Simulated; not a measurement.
# SnPt3: the effect of functional

The system is SnPt3.

```xyz
4
Lattice="4.0000 0.0000 0.0000 0.0000 4.0000 0.0000 0.0000 0.0000 4.0000" Properties=species:S:1:pos:R:3 pbc="T T T"
Pt    2.0000    2.0000    0.0000
Pt    2.0000    0.0000    2.0000
Pt    0.0000    2.0000    2.0000
Sn    0.0000    0.0000    0.0000
```

Alike in all runs:

* Program: an electronic-structure code
* Task: band structure
* Potentials or basis: all-electron LAPW, scalar-relativistic
* Cutoff: 239 eV (chosen from the basis error)
* Basis error allowed: 0.002 eV/atom
* k mesh: 7 × 7 × 7
* Occupations: fermi-dirac, width 0.05 eV
* Spin: no spin polarisation

```csv
functional,pressure (GPa)
PBEsol,1.0
LDA,-3.6
r2SCAN,?
```

What does the run with functional r2SCAN give?

Pressure 4.4 GPa.

Run times: 3 timed runs behind this (inputs of 4 atoms) needed 32 to 34 s of wall time each, on 2 threads of Intel Xeon Platinum 8259CL (Skylake/Cascade Lake). The hosts were shared, and the program was a development build.
